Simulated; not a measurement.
# FeSi2: stress in a strained cell

Aim: deform FeSi2 (equal xx and yy strain of +3 %) and compute stress, forces and field gradients with LAPW, PAW and all-electron datasets made for the crystal.

Method: DFT PBE, scalar-relativistic.

## (1) The starting structure

The structure is tetragonal, space group P4/mmm (No. 123). Conventional cell: a = 2.684 Å, b = 2.684 Å, c = 5.128 Å, α = 90.00°, β = 90.00°, γ = 90.00°. Fe (site symmetry 4/mmm) has 8 Si at 2.35 Å and 4 Fe at 2.68 Å as nearest neighbours. Si (site symmetry 4mm) is surrounded by 4 Fe at 2.35 Å and 6 Si at 2.36 to 2.77 Å.

Structure file:

```
Fe Si
1.0
     2.68400    0.00000    0.00000
     0.00000    2.68400    0.00000
     0.00000    0.00000    5.12800
Fe Si
1 2
Cartesian
  0.0000 0.0000 0.0000
  1.3420 1.3420 1.3846
  1.3420 1.3420 3.7434
```

Atoms are numbered in the order of the input: Fe1, Si2, Si3.

## (2) The deformed structure

Space group P4/mmm before, P4/mmm after.

## (3) All-electron LAPW

input.yaml

```yaml
crystal:
  lattice:
    - [2.76452, 0.0, 0.0]
    - [0.0, 2.76452, 0.0]
    - [0.0, 0.0, 5.128]
  atoms:
    - { symbol: Fe, position: [0.0, 0.0, 0.0], spin: 3.0 }
    - { symbol: Si, position: [0.5, 0.5, 0.27] }
    - { symbol: Si, position: [0.5, 0.5, 0.73] }
magnetization:
  spin_polarized: true
kpoints:
  mp_grid: { grid: [14, 14, 7] }
  band_path:
    path:
      - [0.0, 0.0, 0.0]
      - [0.0, 0.5, 0.0]
      - [0.5, 0.5, 0.0]
      - [0.0, 0.0, 0.0]
      - [0.0, 0.0, 0.5]
      - [0.0, 0.5, 0.5]
      - [0.5, 0.5, 0.5]
      - [0.0, 0.0, 0.5]
      - [0.0, 0.5, 0.0]
    npoints: 5
scf:
  occupations: { method: fermi_dirac, width: 0.08 }
hamiltonian:
  xc: pbe
  pseudopotentials: { kind: all_electron, lapw: { basis_error: 0.0005 } }
output:
  forces: true
  stress: true
  eigenvalues: true
```

Run with:

```sh
dft run input.yaml --threads 1 --pin off --max-ram 6144MiB --backend cpu --events-out ev --progress --plain --runs-dir out
```

Output, shortened:

```text
LAPW: plane waves up to 8.844 Å⁻¹, error target 5.0e-4 eV per atom; small_component_spin mean_spin; Si in spheres of 1.096 Å, 12 of its electrons in bands, Dirac shells []; Fe in spheres of 1.299 Å, 16 of its electrons in bands, Dirac shells []
[...]
Pseudopotentials: kind: all_electron
Pseudopotential: Fe, LAPW, valence charge 16, Koelling and Harmon's equation, gaussian nucleus
Pseudopotential: Si, LAPW, valence charge 12, Koelling and Harmon's equation, gaussian nucleus
Functional definition: PBE
[...]
Crystal: 3 atoms, lattice volume = 39.191 Å³
Basis set: ecut = 298.0335724671489 eV, 443 PW (Γ), exchange–correlation at level 2
Bands: 26, of which v1, the nominal top of the filled ones, is band 20 counted from 1 (19 counted from 0)
Symmetry: 16 space group operations
Space group: P4/mmm (ITA 123), of the structure as read, at distance tolerance 3.4e-5 Å
Magnetic group: BNS 123.339 (UNI 999), of the structure as read, at distance tolerance 3.4e-5 Å
k-points: 144 of 1372
[...]
Starting moments: Σ|m| = 3 μB on 1 of 3 sites
[...]
SCF iter   1: F=—  HF=-50420.745253 eV  |F-HF|=—  |Δ(HF+E_count)|=         —  Δρ=7.15e-2 (↑3.94e-2 ↓7.15e-2)  dr2=3.70e0  dr2_m=9.45e-1  M=0.763 μB ∫|m|=1.042 μB  β_m=0.30  ethr=9.25e-3  ⟨swp⟩=2.0  Hψ=51342  notcnv=0
[...]
spin=Collinear: Kerker preconditioning applied to the charge; magnetization (m = ρ↑ − ρ↓) channel mixes plain (no charge-response kernel on spin).
[...]
the basis was enlarged: its passes take 1.5 MiB over the memory plan, 2 of 2 planned eigensolver slots
[...]
SCF iter  13: F=-50419.750111 eV  HF=-50419.750111 eV  |F-HF|=5.02e-9  |Δ(HF+E_count)|=   1.70e-9  Δρ=1.11e-6 (↑1.02e-6 ↓1.11e-6)  dr2=2.80e-9  dr2_m=1.12e-11  M=0.138 μB ∫|m|=0.190 μB  ethr=4.07e-11  ⟨swp⟩=2.5  Hψ=20252  notcnv=0
[...]
NSCF: frozen V_eff on 41 k-points
SCF converged after 13 iterations
Magnetization: 0.1384 μB (20.0692 up, 19.9308 down)
Absolute magnetization: 0.1897 μB (∫|ρ↑−ρ↓|)
Spin contamination: 0.0055 ħ² per cell (⟨S²⟩ above its minimum at these occupations)
Per-site moments (μB) at R_I (Å): [(0.15631716464398338, 1.2991776315972308), (-0.004992871315299574, 1.0962955237074952), (-0.004992871315299574, 1.0962955237074952)]
Free energy (F): -50419.750111 eV
[...]
E sigma→0 (E₀):  -50419.737204 eV
Entropy (-TS):   -0.025814 eV (-8.605 meV/atom)
Fermi energy:    14.612788 eV
[...]
--- Forces (eV/Å), atoms counted from 1 ---
  atom   1  Fe     0.00000000    -0.00000000     0.00000000
  atom   2  Si     0.00000000     0.00000000     0.02154948
  atom   3  Si    -0.00000000     0.00000000    -0.02154948
[...]
--- Stress (GPa, compression-positive) ---
       -7.778381       0.000000       0.000000
        0.000000      -7.778381      -0.000000
        0.000000      -0.000000      -2.962794
  P = ⅓ Tr σ = -6.1732 GPa (-61.732 kbar)
--- Band table (eV; the first three rows and the last of 288) ---
  k-point 0 ↑: bands = ["-120.0924", "-120.0904", "-76.1492", "-76.1492", "-76.1479", "-76.1479", "-76.1178", "-76.1014", "-72.4764", "-38.6386", "-38.6386", "-38.3942", "1.1430", "5.9503", "7.0707", "11.2156", "13.1576", "13.1576", "13.2092", "13.8865", "18.5773", "18.5773", "21.5448", [...]
[...]
```

It took 61 s on 1 thread of Intel Xeon 6975P-C (Granite Rapids), shared host; peak memory 1 GiB.

Result: pressure -6.17 GPa; no gap; largest force 0.022 eV/Å; spin moments Fe1 0.16, Si2 0.00 μB.

## (4) PAW on the default files

input.yaml

```yaml
crystal:
  lattice:
    - [2.76452, 0.0, 0.0]
    - [0.0, 2.76452, 0.0]
    - [0.0, 0.0, 5.128]
  atoms:
    - { symbol: Fe, position: [0.0, 0.0, 0.0], spin: 3.0 }
    - { symbol: Si, position: [0.5, 0.5, 0.27] }
    - { symbol: Si, position: [0.5, 0.5, 0.73] }
magnetization:
  spin_polarized: true
kpoints:
  mp_grid: { grid: [14, 14, 7] }
scf:
  occupations: { method: fermi_dirac, width: 0.08 }
hamiltonian:
  xc: pbe
  pseudopotentials: { kind: paw }
output:
  forces: true
  stress: true
  eigenvalues: true
  efg: { contact_densities: true }
```

Run with:

```sh
dft run input.yaml --threads 1 --pin off --max-ram 6144MiB --backend cpu --events-out ev --progress --plain --runs-dir out
```

Output:

```text
Engine: dft
Pseudopotentials: kind: paw
Pseudopotential: Fe, paw, valence charge 16, recommended cutoff 420 eV (normal)
Pseudopotential: Si, paw, valence charge 4, recommended cutoff 420 eV (normal)
[... 1 set-up line as earlier in the session ...]
  parameter kappa = 0.804
  parameter beta = 0.06672455060314922
  exchange = pbe_x(kappa = kappa, mu = beta*pi^2/3)
  correlation = pbe_c(beta = beta)
Crystal: 3 atoms, lattice volume = 39.191 Å³
Basis set: ecut = 420 eV, 789 PW (Γ), exchange–correlation on 40×40×72 points (8 copies of the dense FFT grid, shifted against one another)
Bands: 18, of which v1, the nominal top of the filled ones, is band 12 counted from 1 (11 counted from 0)
[... 2 set-up lines as earlier in the session ...]
Magnetic group: BNS 123.339 (UNI 999), of the structure as read, at distance tolerance 3.4e-5 Å
k-points: 144 of 1372
Non-local potential: Fe, projectors of the file, l = 0: 3, l = 1: 2, l = 2: 3, l = 3: 1
Non-local potential: Si, projectors of the file, l = 0: 2, l = 1: 2, l = 2: 2
PAW form: soft (Blöchl's): semilocal exchange-correlation on the pseudo side does not see the compensation charge
PAW one-centre angular grid: Fe, 590 points (default); XC on 64 Gauss nodes
PAW one-centre angular grid: Si, 110 points (default); XC on 64 Gauss nodes
Initial density: superposition of atomic densities (chi_scale 0.1, normalization cell)
Starting moments: Σ|m| = 3 μB on 1 of 3 sites
Initial wavefunctions: pseudopotential atomic-orbital guess
Functional: x = pbe(κ = 0.804, μ = 0.2195149727645171), c = pbe(β = 0.06672455060314922)
SCF iter   1: F=—  HF=-5753.172577 eV  |F-HF|=—  |Δ(HF+E_count)|=         —  Δρ=1.78e-1 (↑1.78e-1 ↓1.20e-1)  dr2=1.90e0  dr2_m=7.67e0  M=0.342 μB ∫|m|=0.643 μB  β_m=0.30  ethr=3.10e-3  ⟨swp⟩=5.4  Hψ=25551  notcnv=0
Mixer restart at iter 1: flushing history
preconditioner: auto → none  [metal: Δε(μ)=0.002 eV  Ē_g=8.609 eV  σ=0.080 eV  W_gap=0.01  n_scr=8 (ndim 8)  ℏωp=23.7 eV  f_vac=0.000  D(μ)=1.74/eV (n_scr^D=16)  sad-step TF]
SCF iter   2: F=—  HF=-5752.130675 eV  |F-HF|=—  |Δ(HF+E_count)|=    1.04e0  Δρ=1.05e-1 (↑9.52e-2 ↓1.05e-1)  dr2=1.28e0  dr2_m=3.46e0  M=0.414 μB ∫|m|=0.693 μB  β_m=0.55  ethr=3.10e-3  ⟨swp⟩=2.5  Hψ=10586  notcnv=0  defer=137
SCF iter   3: F=—  HF=-5755.883807 eV  |F-HF|=—  |Δ(HF+E_count)|=    3.75e0  Δρ=1.54e-1 (↑1.54e-1 ↓5.92e-2)  dr2=1.84e1  dr2_m=8.59e-1  M=0.117 μB ∫|m|=0.314 μB  β_m=0.31  ethr=3.10e-3  ⟨swp⟩=4.1  Hψ=15576  notcnv=0  defer=144  recentre
SCF iter   4: F=—  HF=-5753.076083 eV  |F-HF|=—  |Δ(HF+E_count)|=    2.81e0  Δρ=3.41e-2 (↑3.13e-2 ↓3.41e-2)  dr2=7.34e-2  dr2_m=3.73e-1  M=0.236 μB ∫|m|=0.408 μB  β_m=0.43  ethr=3.10e-3  ⟨swp⟩=3.8  Hψ=14414  notcnv=0  defer=95
SCF iter   5: F=—  HF=-5753.215605 eV  |F-HF|=—  |Δ(HF+E_count)|=   1.40e-1  Δρ=5.40e-3 (↑5.40e-3 ↓3.97e-3)  dr2=4.50e-3  dr2_m=6.94e-3  M=0.169 μB ∫|m|=0.257 μB  β_m=0.49  ethr=3.06e-4  ⟨swp⟩=3.0  Hψ=11563  notcnv=0  defer=143
SCF iter   6: F=—  HF=-5753.217024 eV  |F-HF|=—  |Δ(HF+E_count)|=   1.42e-3  Δρ=3.55e-3 (↑9.81e-4 ↓3.55e-3)  dr2=3.88e-3  dr2_m=1.23e-3  M=0.172 μB ∫|m|=0.259 μB  β_m=0.68  ethr=1.88e-5  ⟨swp⟩=2.5  Hψ=9296  notcnv=0  defer=142
SCF iter   7: F=—  HF=-5753.216912 eV  |F-HF|=—  |Δ(HF+E_count)|=   1.12e-4  Δρ=2.01e-3 (↑2.01e-3 ↓5.96e-4)  dr2=1.16e-3  dr2_m=5.71e-4  M=0.147 μB ∫|m|=0.207 μB  β_m=0.84  ethr=1.62e-5  ⟨swp⟩=2.5  Hψ=9029  notcnv=0  defer=142
SCF iter   8: F=—  HF=-5753.217193 eV  |F-HF|=—  |Δ(HF+E_count)|=   2.81e-4  Δρ=1.37e-3 (↑1.37e-3 ↓3.15e-4)  dr2=8.41e-4  dr2_m=1.71e-4  M=0.138 μB ∫|m|=0.191 μB  β_m=0.92  ethr=4.84e-6  ⟨swp⟩=1.3  Hψ=5406  notcnv=0  defer=142
SCF iter   9: F=—  HF=-5753.217230 eV  |F-HF|=—  |Δ(HF+E_count)|=   3.70e-5  Δρ=2.51e-4 (↑2.51e-4 ↓1.84e-4)  dr2=2.96e-6  dr2_m=1.67e-5  M=0.129 μB ∫|m|=0.177 μB  β_m=0.91  ethr=3.50e-6  ⟨swp⟩=2.0  Hψ=6243  notcnv=0  defer=142
SCF iter  10: F=—  HF=-5753.217272 eV  |F-HF|=—  |Δ(HF+E_count)|=   4.22e-5  Δρ=9.34e-5 (↑2.44e-5 ↓9.34e-5)  dr2=3.38e-6  dr2_m=9.71e-7  M=0.125 μB ∫|m|=0.171 μB  β_m=0.95  ethr=1.23e-8  ⟨swp⟩=2.4  Hψ=9051  notcnv=0  defer=142
SCF iter  11: F=—  HF=-5753.217273 eV  |F-HF|=—  |Δ(HF+E_count)|=   4.66e-7  Δρ=1.47e-5 (↑9.04e-6 ↓1.47e-5)  dr2=3.20e-8  dr2_m=4.46e-8  M=0.123 μB ∫|m|=0.168 μB  β_m=0.98  ethr=1.23e-8  ⟨swp⟩=2.0  Hψ=7140  notcnv=0  defer=142
SCF iter  12: F=—  HF=-5753.217273 eV  |F-HF|=—  |Δ(HF+E_count)|=   4.53e-8  Δρ=9.29e-6 (↑9.29e-6 ↓4.27e-6)  dr2=1.45e-8  dr2_m=1.58e-8  M=0.122 μB ∫|m|=0.167 μB  β_m=0.96  ethr=1.33e-10  ⟨swp⟩=2.3  Hψ=8947  notcnv=0  defer=142
SCF iter  13: F=—  HF=-5753.217273 eV  |F-HF|=—  |Δ(HF+E_count)|=   2.85e-9  Δρ=1.89e-6 (↑1.89e-6 ↓5.09e-7)  dr2=1.23e-9  dr2_m=4.73e-10  M=0.122 μB ∫|m|=0.168 μB  β_m=0.87  ethr=6.04e-11  ⟨swp⟩=2.4  Hψ=8559  notcnv=0  defer=142
SCF iter  14: F=-5753.217273 eV  HF=-5753.217273 eV  |F-HF|=3.27e-10  |Δ(HF+E_count)|=  1.82e-11  Δρ=4.14e-7 (↑3.26e-7 ↓4.14e-7)  dr2=3.46e-10  dr2_m=1.49e-12  M=0.122 μB ∫|m|=0.168 μB  ethr=5.14e-12  ⟨swp⟩=3.4  Hψ=16954  notcnv=0
SCF 1 converged in 14 iterations: F = -5753.217273 eV  dr2 = 3.46e-10
SCF converged after 14 iterations
Magnetization: 0.1224 μB (12.0612 up, 11.9388 down)
Absolute magnetization: 0.1677 μB (∫|ρ↑−ρ↓|, with the PAW one-centre terms)
Spin contamination: 0.0043 ħ² per cell (⟨S²⟩ above its minimum at these occupations)
Per-site moments (μB) at R_I (Å): [(0.13918284406605014, 0.988132691287524), (-0.004169704134434376, 0.973038), (-0.004169704134434357, 0.973038)]
Free energy (F): -5753.217273 eV
Harris-Foulkes:  -5753.217273 eV  (|F-HF|=3.27e-10)
Internal energy: -5753.191081 eV  (E = F + TS)
E sigma→0 (E₀):  -5753.204177 eV
Entropy (-TS):   -0.026191 eV (-8.730 meV/atom)
Fermi energy:    13.320335 eV
--- Per-component energies (eV) ---
  E_band       = -243.997196
  E_kinetic    = 442.956913
  E_local      = -3526.712674  (includes V_loc(G=0)·N_el)
  E_nonlocal   = 262.768751
  E_hartree    = 1564.377811
  E_xc         = -232.290484
  E_vxc        = -250.887646  (∫ρ·V_xc dr)
  E_paw        = -2389.695308  (= ΣΔE_a)
  E_vpaw       = -300.880323  (= ΣTr[D̂ρ^β])
  E_aug_tail   = 0.000738  (compensation charges beyond the density's cutoff)
  E_ewald      = -1874.596828
  E_smearing   = -0.026191  (= −TS)
  E_closure    = 0.000000  (closes the sum)
  Σ components = -5753.217273   (vs F -5753.217273, Δ=0.00e0)
--- Forces (eV/Å), atoms counted from 1 ---
  atom   1  Fe    -0.00000000     0.00000000     0.00000000
  atom   2  Si     0.00000000     0.00000000     0.02822449
  atom   3  Si     0.00000000     0.00000000    -0.02822449
  max |Σ_I F_I| component: 3.47e-18 eV/Å
--- Stress (GPa, compression-positive) ---
       -7.853576      -0.000000       0.000000
       -0.000000      -7.853576      -0.000000
        0.000000      -0.000000      -2.944042
  P = ⅓ Tr σ = -6.2171 GPa (-62.171 kbar)
--- PAW observables at the nuclei: V_zz in 10²¹ V/m², potentials from the cell's mean, atoms counted from 1 ---
  atom   1  Fe V_zz =    -5.579773   η = 0.0000   by run symmetry: allowed
            electrostatic potential = -3208.483241 V   contact ρ = 100571.615986 e/Å³   contact ρ_s (e/Å³): all electrons -0.235068, valence +0.114337
  atom   2  Si V_zz =    -2.770447   η = 0.0000   by run symmetry: allowed
            electrostatic potential = -1364.336096 V   contact ρ = 12810.268102 e/Å³   contact ρ_s (e/Å³): all electrons -0.057467, valence -0.057178
  atom   3  Si V_zz =    -2.770447   η = 0.0000   by run symmetry: allowed
            electrostatic potential = -1364.336096 V   contact ρ = 12810.268102 e/Å³   contact ρ_s (e/Å³): all electrons -0.057467, valence -0.057178
--- Band table (eV; the first three rows and the last of 288) ---
  k-point 0 ↑: bands = ["-73.7688", "-39.9274", "-39.9274", "-39.6800", "-0.1591", "4.6537", "5.7766", "9.9325", "11.8653", "11.8653", "11.9225", "12.5863", "17.2829", "17.2829", "20.2509", "20.3130", "21.0950", "21.4692"]
  k-point 1 ↑: bands = ["-73.7688", "-39.9274", "-39.9274", "-39.6800", "-0.0462", "3.7635", "6.7881", "9.9361", "11.8552", "11.8552", "11.8899", "12.5864", "17.4126", "17.4126", "18.8725", "20.1369", "21.5610", "21.5610"]
  k-point 2 ↑: bands = ["-73.7688", "-39.9274", "-39.9274", "-39.6800", "0.2893", "2.6401", "8.2224", "9.9442", "11.7587", "11.8327", "11.8327", "12.5867", "17.1826", "17.7797", "17.7797", "19.8477", "20.4990", "20.4990"]
  k-point 143 ↓: bands = ["-73.5841", "-39.8203", "-39.8203", "-39.5562", "5.9877", "8.3924", "8.3924", "8.4979", "10.0360", "10.0360", "11.8167", "13.5883", "13.9553", "13.9553", "14.8010", "15.5632", "16.9752", "17.2602"]
```

Run time: 11 s. Hardware: 1 thread of Intel Xeon 6975P-C (Granite Rapids), shared host; peak memory 0.56 GiB.

Read from it: pressure -6.22 GPa; no gap; largest force 0.028 eV/Å; spin moments Fe1 0.14, Si2 0.00 μB; Vzz Fe1 -5.58 (η = 0.00), Si2 -2.77 (η = 0.00) (10²¹ V/m²).

(Part 1 of 2 ends here.)
